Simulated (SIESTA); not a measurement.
Crystal: CuO (Tenorite).

```xyz
4
Lattice="2.3447 -1.7134 0.0000 2.3447 1.7134 0.0000 -0.8606 0.0000 5.0594" Properties=species:S:1:pos:R:3 pbc="T T T"
Cu    0.7420   -0.8457    2.5297
Cu    1.1723    0.8457    0.0000
O     1.6421    0.2841    3.8133
O     2.0724   -0.2841    1.2836
```

Base run:

```yaml
Program: SIESTA 5.4.2
Functional: PBEsol
Potentials_or_basis: PseudoDojo 0.4 standard (PBEsol files)
Basis: DZP (energy shift 0.003 Ry; two zetas on semicore shells)
Grid_cutoff: 800 Ry
Energy_shift: 0.003 Ry
k_mesh: 10 × 10 × 5
Occupations: fermi-dirac, width 0.05 eV
Spin: no spin polarisation
```

Its results: band gap on the k mesh none (metal or under the smearing width); pressure -1.5 GPa; largest force 0.783 eV/Å.

Problem. The run is repeated on the same cell with these changes: functional from PBEsol to LDA; potentials or basis from PseudoDojo 0.4 standard (PBEsol files) to PseudoDojo 0.4 standard (LDA files). What comes out?

Solution. Band gap on the k mesh none (metal or under the smearing width); pressure -8.0 GPa; largest force 0.754 eV/Å.

Caveats: short orbitals over semicore shells can move pressures by several GPa; the basis of atomic orbitals isn't converged, which shifts pressures, moduli and gaps; the run has no spin polarisation; semilocal functionals often make such compounds metallic where correlation or magnetic order opens a gap, which also shifts bond lengths.

Wall time of the runs with 4 atoms in the input: LDA band structure, 57 s on one thread of Arm Neoverse V1; PBEsol single point, 90 s on one thread of Intel Xeon Platinum 8259CL (Skylake/Cascade Lake). Launch command of the longer: `siesta < CuO.fdf > CuO.out 2>&1`. Each time covers all that its run computed. The hosts were shared with other jobs, which can slow a run.
